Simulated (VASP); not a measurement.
# NaHF2 (R-3m) in VASP: notebook

One crystal, NaHF2, is run at these levels: PBE; tasks: single point.

Everything below comes from runs of VASP 6.6.1. Logs are shortened: lines on timing, memory, paths and dates and some standing lists are left out, and cuts for length are marked.

### Step 1. The structure

It takes space group R-3m (No. 166, trigonal). The conventional cell has a = 3.474 Å, b = 3.474 Å, c = 13.750 Å, α = 90.00°, β = 90.00°, γ = 120.00°. Around Na (site symmetry -3m) lie 6 F at 2.32 Å. F (site symmetry 3m) is surrounded by 1 H at 1.13 Å. Around H (site symmetry -3m) lie 2 F at 1.13 Å.

### Step 2. Single point, PBE

File INCAR:

```
ADDGRID = F
ALGO = Normal
EDIFF = 1E-6
ENCUT = 450
GGA = PE
ISIF = 2
ISMEAR = 0
LASPH = T
LCHARG = F
LREAL = F
LWAVE = F
NELM = 100
PREC = Normal
SIGMA = 0.05
```

File KPOINTS:

```
k-points
0
Gamma
  4 4 4
```

File POSCAR:

```
NaHF2
1.0
    1.7370000000      1.0028574176      4.5833333333
   -1.7370000000      1.0028574176      4.5833333333
    0.0000000000     -2.0057148352      4.5833333333
Na F H
1 2 1
Direct
    0.0000000000      0.0000000000      0.0000000000
    0.5824000000      0.5824000000      0.5824000000
    0.4176000000      0.4176000000      0.4176000000
    0.5000000000      0.5000000000      0.5000000000
```

Potentials or basis: VASP PAW PBE potentials, release 64 (Na_pv, F, H).

On the command line:

```
> cat potpaw_PBE.64/Na_pv/POTCAR potpaw_PBE.64/F/POTCAR potpaw_PBE.64/H/POTCAR > POTCAR
> mpirun -np 1 vasp_std > vasp.out
```

OUTCAR:

```text
EDIFF = 1E-6
   ENCUT = 450
   GGA = PE
   ISIF = 2
   ISMEAR = 0
   LASPH = T
   LREAL = F
   NELM = 100
   PREC = Normal

 Found     13 irreducible k-points:

 Following reciprocal coordinates:
            Coordinates               Weight
  0.000000  0.000000  0.000000      1.000000
  0.250000 -0.000000  0.000000      6.000000
  0.500000 -0.000000  0.000000      3.000000
  0.250000  0.250000  0.000000      6.000000
  0.500000  0.250000  0.000000     12.000000
 -0.250000  0.250000  0.000000      6.000000
   k-points           NKPTS =     13   k-points in BZ     NKDIM =     13   number of bands    NBANDS=     15
   number of dos      NEDOS =    301   number of ions     NIONS =      4
   total plane-waves  NPLWV =  21952
   dimension x,y,z NGX =    28 NGY =   28 NGZ =   28
   dimension x,y,z NGXF=    56 NGYF=   56 NGZF=   56
   ions per type =               1   2   1
   NGX,Y,Z   is equivalent  to a cutoff of   9.30,  9.30,  9.30 a.u.
   NGXF,Y,Z  is equivalent  to a cutoff of  18.61, 18.61, 18.61 a.u.
 SYSTEM =  unknown system
   PREC   = normal    normal or accurate (medium, high low for compatibility)
   ISTART =      0    job   : 0-new  1-cont  2-samecut
   ICHARG =      2    charge: 1-file 2-atom 10-const
   ISPIN  =      1    spin polarized calculation?
   LNONCOLLINEAR =      F non collinear calculations
   LSORBIT =      F    spin-orbit coupling
   LASPH  =      T    aspherical Exc in radial PAW
   ENCUT  =  450.0 eV  33.07 Ry    5.75 a.u.   8.65  8.65  8.65*2*pi/ulx,y,z
   NELM   =    100;   NELMIN=  2; NELMDL= -5     # of ELM steps
   EDIFF  = 0.1E-05   stopping-criterion for ELM
   LREAL  =      F    real-space projection
   EDIFFG = 0.1E-04   stopping-criterion for IOM
   NSW    =      0    number of steps for IOM
   IBRION =     -1    ionic relax: 0-MD 1-quasi-New 2-CG
   NFREE  =      0    steps in history (QN), initial steepest desc. (CG)
   ISIF   =      2    stress and relaxation
   ISYM   =      2    0-nonsym 1-usesym 2-fastsym
   POTIM  = 0.5000    time-step for ionic-motion
   TEBEG  =    0.0;   TEEND  =   0.0 temperature during run
   PSTRESS=    0.0 pullay stress
   NELECT =      22.0000    total number of electrons
   NUPDOWN=      -1.0000    fix difference up-down
   EMIN   =  10.00;   EMAX   =-10.00  energy-range for DOS
   EFERMI =   0.00;   METHOD = LEGACY
   ISMEAR =     0;   SIGMA  =   0.05  broadening in eV -4-tet -1-fermi 0-gaus
   EFERMI_NEDOS =   21; number of points for ismear=-14 and -15
   IALGO  =     38    algorithm
   IMIX   =      4    mixing-type and parameters
     AMIX     =   0.40;   BMIX     =  1.00
     AMIX_MAG =   1.60;   BMIX_MAG =  1.00
  volume/ion in A,a.u.               =      11.98        80.82
  Fermi-wavevector in a.u.,A,eV,Ry     =   1.263063  2.386844 21.705771  1.595329
  Thomas-Fermi vector in A             =   2.396440
   LORBIT       =      0    0 simple, 1 ext, 2 COOP (PROOUT), +10 PAW based schemes
   GGA     = PE    functional components
   LHFCALC =     F    Hartree Fock is set to
   AEXX    =    0.0000 exact exchange contribution
   IVDW    =     0    specifies the selected vdW correction
   LEPSILON=     F    determine dielectric tensor
   LRPA    =     F    only Hartree local field effects (RPA)
 non-spin polarized calculation
 Gauss-broadening in eV      SIGMA  =   0.05
  energy-cutoff  :      450.00
  volume of cell :       47.90
 maximum number of plane-waves:      1046
   NGX = 17   NGY = 17   NGZ = 17

 number of electron      21.9999996 magnetization

 Free energy of the ion-electron system (eV)
  ---------------------------------------------------
  ext. energy  EPLUGINS =         0.00000000
  ---------------------------------------------------
  free energy    TOTEN  =       -17.34412077 eV

  energy without entropy =      -17.34412077  energy(sigma->0) =      -17.34412077

 E-fermi :  -3.6569     XC(G=0):  -8.0670

 val. band max:       -3.9037136416   @ k =   0.5000   0.5000   0.5000
 cond. band min:       3.0482223478   @ k =   0.0000   0.0000   0.0000
 fundamental gap:      6.9519359894
 Fermi energy:        -3.6569488260

 k-point     1 :       0.0000    0.0000    0.0000
  band No.  band energies     occupation
      1     -24.4383      2.00000
      2     -23.3274      2.00000
      3     -22.3429      2.00000
      4     -22.3429      2.00000
      5     -22.1368      2.00000
      6      -8.8749      2.00000
      7      -4.4179      2.00000
      8      -4.4179      2.00000
      9      -4.1289      2.00000
     10      -4.1289      2.00000
     11      -4.0598      2.00000
     12       3.0482      0.00000
     13       9.3646      0.00000
     14      10.5643      0.00000
     15      13.7538      0.00000

 k-point     2 :       0.2500   -0.0000    0.0000
  band No.  band energies     occupation
      1     -24.4475      2.00000
      2     -23.2296      2.00000
      3     -22.3516      2.00000
      4     -22.3149      2.00000
      5     -22.2359      2.00000
      6      -8.7051      2.00000
      7      -5.0175      2.00000
      8      -4.5006      2.00000
      9      -4.3447      2.00000
     10      -4.1751      2.00000
     11      -4.0830      2.00000
     12       4.5470      0.00000
     13       9.6711      0.00000
     14      11.2488      0.00000
     15      11.6168      0.00000
[... 41 lines left out ...]
      3     -22.3828      2.00000
      4     -22.3198      2.00000
      5     -22.1926      2.00000
      6      -8.4668      2.00000
      7      -5.2721      2.00000
      8      -4.8349      2.00000
      9      -4.4988      2.00000
     10      -4.3771      2.00000
     11      -4.1274      2.00000
     12       7.0656      0.00000
     13       9.1892      0.00000
     14      10.0208      0.00000
     15      11.3086      0.00000

 k-point     6 :      -0.2500    0.2500    0.0000
  band No.  band energies     occupation
      1     -24.4192      2.00000
      2     -23.2133      2.00000
      3     -22.3823      2.00000
      4     -22.2961      2.00000
      5     -22.2512      2.00000
      6      -8.5448      2.00000
      7      -5.2531      2.00000
      8      -4.8428      2.00000
      9      -4.4782      2.00000
     10      -4.3185      2.00000
     11      -4.1009      2.00000
     12       6.6443      0.00000
     13       9.6365      0.00000
     14      10.3701      0.00000
     15      11.7001      0.00000

 [... further k-points ...]

------------------------ aborting loop because EDIFF is reached ----------------------------------------

  FORCE on cell =-STRESS in cart. coord.  units (eV):
  Direction    XX          YY          ZZ          XY          YZ          ZX
  --------------------------------------------------------------------------------------
  -------------------------------------------------------------------------------------
  Total       -0.3414483     -0.3414483      0.7067866      0.0000000     -0.0000000      0.0000000
  in kB      -11.4199417    -11.4199417     23.6388964      0.0000000     -0.0000000      0.0000000
  external PRESSURE =       0.2663377 kB  Pullay stress =       0.0000000 kB

 VOLUME and BASIS-vectors are now :
 -----------------------------------------------------------------------------
  energy-cutoff  :      450.00
  volume of cell :       47.90
      direct lattice vectors                 reciprocal lattice vectors
     1.737000000  1.002857418  4.583333333     0.287852619  0.166191787  0.072727273
    -1.737000000  1.002857418  4.583333333    -0.287852619  0.166191787  0.072727273
     0.000000000 -2.005714835  4.583333333     0.000000000 -0.332383575  0.072727273

 POSITION                                       TOTAL-FORCE (eV/Angst)
 -----------------------------------------------------------------------------------
      0.00000      0.00000      0.00000         0.000000      0.000000     -0.000000
      0.00000      0.00000      8.00800         0.000000      0.000000      0.361496
      0.00000      0.00000      5.74200         0.000000     -0.000000     -0.361496
      0.00000      0.00000      6.87500        -0.000000      0.000000     -0.000000
 -----------------------------------------------------------------------------------
    total drift:                                0.000000     -0.000000      0.000000

  FREE ENERGIE OF THE ION-ELECTRON SYSTEM (eV)
  ---------------------------------------------------
  free  energy   TOTEN  =       -17.3441207682 eV

  energy  without entropy=      -17.3441207682  energy(sigma->0) =      -17.34412077
```

Wall time 16 s (1 thread of AMD EPYC, shared host); peak memory 0.11 GiB.

These settings aren't checked as converged: the numbers below hold their error.

Results:

- Free energy: -17.3441 eV
- Largest force: 0.361 eV/Å
- Band gap on the k mesh: 6.95 eV, indirect (least direct gap 7.11 eV)

Caveat: the k mesh is coarse (spacing up to 0.53 Å⁻¹), so the values aren't converged; the cutoff is under 1.25 times the usual one of these potentials, so pressure, stress and relaxed cells hold a basis-set (Pulay) error.

### Step 3. Single point, PBE

INCAR, as its differences from that of step 2:

```diff
@@ -9,6 +9,6 @@
 LCHARG = F
-LREAL = F
+LREAL = Auto
 LWAVE = F
 NELM = 100
-PREC = Normal
+PREC = Accurate
 SIGMA = 0.05
```

KPOINTS is that of step 2.

POSCAR is that of step 2.

Potentials or basis: VASP PAW PBE potentials, release 64 (Na_pv, F, H).

On the command line:

```
> cat potpaw_PBE.64/Na_pv/POTCAR potpaw_PBE.64/F/POTCAR potpaw_PBE.64/H/POTCAR > POTCAR
> mpirun -np 1 vasp_std > vasp.out
```

Run time: 53 s. Hardware: 1 thread of AMD EPYC, shared host; peak memory 0.16 GiB.

The run converged, but some of its settings lie outside the range that counts as converged, so its numbers aren't taken as properties of the crystal.

Results:

- Free energy: -17.3437 eV
- Largest force: 0.367 eV/Å
- Band gap on the k mesh: 6.95 eV, indirect (least direct gap 7.11 eV)

Caveat: the k mesh is coarse (spacing up to 0.53 Å⁻¹), so the values aren't converged; the cutoff is under 1.25 times the usual one of these potentials, so pressure, stress and relaxed cells hold a basis-set (Pulay) error.

### Step 4. Single point, PBE

File INCAR:

```
ADDGRID = F
ALGO = Normal
EDIFF = 0.01
ENCUT = 450
GGA = PE
ISIF = 2
ISMEAR = 0
LASPH = T
LCHARG = F
LREAL = F
LWAVE = F
NELM = 100
PREC = Accurate
SIGMA = 0.05
```

KPOINTS is that of step 3.

POSCAR is that of step 3.

On the command line:

```
> cat potpaw_PBE.64/Na_pv/POTCAR potpaw_PBE.64/F/POTCAR potpaw_PBE.64/H/POTCAR > POTCAR
> mpirun -np 1 vasp_std > vasp.out
```

Run time: 18 s. Hardware: 1 thread of AMD EPYC, shared host; peak memory 0.16 GiB.

These settings aren't checked as converged: the numbers below hold their error.

What came out:

* Free energy: -17.3416 eV
* Largest force: 0.350 eV/Å
* Band gap on the k mesh: 6.93 eV, indirect (least direct gap 7.09 eV)

Caveat: the k mesh is coarse (spacing up to 0.53 Å⁻¹), so the values aren't converged; the cutoff is under 1.25 times the usual one of these potentials, so pressure, stress and relaxed cells hold a basis-set (Pulay) error.
